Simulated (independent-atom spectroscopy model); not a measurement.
## TaSnS₂: calculated X-ray and electron spectroscopy data

Density 7.371 g/cm³ (from a cell in the Crystallography Open Database); formula mass 364 g/mol; mass fractions Ta 49.7 %, Sn 32.6 %, S 17.6 %.

**X-ray optical constants.** Calculated from Henke scattering factors for independent atoms, n = 1 − δ + iβ; rough below about 100 eV and near edges. The attenuation length counts photoabsorption alone, and no critical angle is given where β exceeds 0.3 δ.

```csv
hν (eV),δ,β,attenuation length (μm),critical angle (°)
91.84,3.818e-02,3.372e-02,0.0319,–
125,2.369e-02,1.261e-02,0.0626,–
361,4.424e-03,3.007e-03,0.0909,–
392.4,3.848e-03,2.496e-03,0.101,–
929.7,1.089e-03,4.618e-04,0.230,–
2293.2,2.021e-04,6.569e-05,0.655,–
2984.3,1.314e-04,3.386e-05,0.976,0.929
8047.8,1.952e-05,1.571e-06,7.80,0.358
9740,1.284e-05,7.811e-07,13.0,0.290
24600,2.132e-06,6.404e-08,62.6,0.118
```

The total electron density is 1.89 per Å³.

**Photoelectron survey.** Simulated without chemical shifts from Dirac-Slater cross sections, dipole angular factors and TPP-2M paths; analyser transmission is flat. The TPP-2M gap parameter is set to 0, which shortens the paths if the solid is an insulator. At this photon energy non-dipole terms are ignored and TPP-2M is extrapolated. Listed are full shells bound by more than 14 eV, with kinetic energy above 150 eV and area above 1 % of the strongest (a doublet is listed only if both partners pass the cuts on binding and kinetic energy, and then whole if its stronger partner passes 1 %); Auger lines and the 2s levels of N, O and F are left out, and shallow levels are bands in real solids.

Conditions: photon energy 5414.7 eV, 60° between source and analyser.

| binding energy (eV) | assignment | relative intensity |
| --- | --- | --- |
| 21.6 | Ta 4f7/2 | 2.6 |
| 23.5 | Ta 4f5/2 | 2.1 |
| 23.9 | Sn 4d5/2 | 1.9 |
| 24.9 | Sn 4d3/2 | 1.3 |
| 32.7 | Ta 5p3/2 | 4.3 |
| 42.2 | Ta 5p1/2 | 2.4 |
| 69.7 | Ta 5s | 2.6 |
| 83.6 | Sn 4p | 10.2 |
| 137.1 | Sn 4s | 4.7 |
| 162.5 | S 2p3/2 | 1.7 |
| 163.6 | S 2p1/2 | 0.88 |
| 226.4 | Ta 4d5/2 | 23.3 |
| 230.9 | S 2s | 8.2 |
| 237.9 | Ta 4d3/2 | 17.3 |
| 400.9 | Ta 4p3/2 | 28.5 |
| 463.4 | Ta 4p1/2 | 15.4 |
| 484.9 | Sn 3d5/2 | 13.1 |
| 493.2 | Sn 3d3/2 | 9.4 |
| 563.4 | Ta 4s | 13.1 |
| 714.6 | Sn 3p3/2 | 33.6 |
| 756.5 | Sn 3p1/2 | 18.5 |
| 884.7 | Sn 3s | 19.7 |
| 1735.0 | Ta 3d5/2 | 100.0 |
| 1793.0 | Ta 3d3/2 | 72.8 |
| 2194.0 | Ta 3p3/2 | 88.3 |
| 2469.0 | Ta 3p1/2 | 42.8 |
| 2472.0 | S 1s | 81.9 |
| 2708.0 | Ta 3s | 29.5 |
| 3929.0 | Sn 2p3/2 | 94.3 |
| 4156.0 | Sn 2p1/2 | 46.2 |
| 4465.0 | Sn 2s | 26.0 |

**Photon attenuation.** Mixture-rule values, computed from tabulated elemental coefficients (Elam et al. 2002): photoabsorption, coherent and incoherent scattering.

```csv
hν (keV),μ/ρ (cm²/g),half-value layer (mm),photo (%),coherent (%),incoherent (%)
4.31,817.0,0.00115,99.3,0.7,0.0
5,602.9,0.00156,99.1,0.9,0.0
10,172.3,0.00546,98.1,1.8,0.0
12.4,137.8,0.00682,98.1,1.8,0.1
17.48,56.54,0.0166,96.8,3.0,0.1
26.4,19.04,0.0494,94.2,5.3,0.5
30,24.70,0.0381,96.2,3.4,0.4
122.1,1.642,0.573,88.0,5.3,6.7
356,0.1747,5.38,45.4,7.0,47.5
661.7,0.08632,10.9,20.3,4.3,75.5
```

**Electron-excited X-ray lines.** Simulated for a thin foil from relativistic binary-encounter-Bethe cross sections with tabulated yields, Coster-Kronig feeding and branching; no absorption or detector response. Only a fixed set of main lines is modelled (Kα, Kβ; from Sc Lℓ, Lη, Lα, Lβ1-4,6,15, Lγ1-3; from Gd Mα and Mβ, which are rough), and Siegbahn partners within 80 eV are merged at their weighted mean. Lines under 0.5 % are left out.

Conditions: 300 keV beam, spectrum up to 40 keV.

| energy (keV) | assignment | relative intensity |
| --- | --- | --- |
| 1.709 | Ta Mα1,2 | 93.7 |
| 1.766 | Ta Mβ | 29.4 |
| 2.307 | S Kα1,2 | 100.0 |
| 2.464 | S Kβ1,3 | 6.2 |
| 3.045 | Sn Lℓ | 2.0 |
| 3.272 | Sn Lη | 0.65 |
| 3.443 | Sn Lα1,2 | 53.3 |
| 3.663 | Sn Lβ1 | 22.6 |
| 3.734 | Sn Lβ3,4 | 9.4 |
| 3.905 | Sn Lβ2,15 | 6.3 |
| 4.132 | Sn Lγ1 | 2.7 |
| 4.376 | Sn Lγ2,3 | 1.9 |
| 7.173 | Ta Lℓ | 2.5 |
| 8.140 | Ta Lα1,2 | 54.6 |
| 8.428 | Ta Lη | 0.62 |
| 9.213 | Ta Lβ4 | 4.4 |
| 9.316 | Ta Lβ6 | 0.60 |
| 9.343 | Ta Lβ1 | 23.1 |
| 9.488 | Ta Lβ3 | 5.5 |
| 9.651 | Ta Lβ2,15 | 9.6 |
| 10.895 | Ta Lγ1 | 4.3 |
| 11.251 | Ta Lγ2,3 | 2.5 |
| 25.044 | Sn Kα2 | 6.2 |
| 25.271 | Sn Kα1 | 11.5 |
| 28.471 | Sn Kβ1,3 | 3.2 |
| 29.111 | Sn Kβ2 | 0.61 |
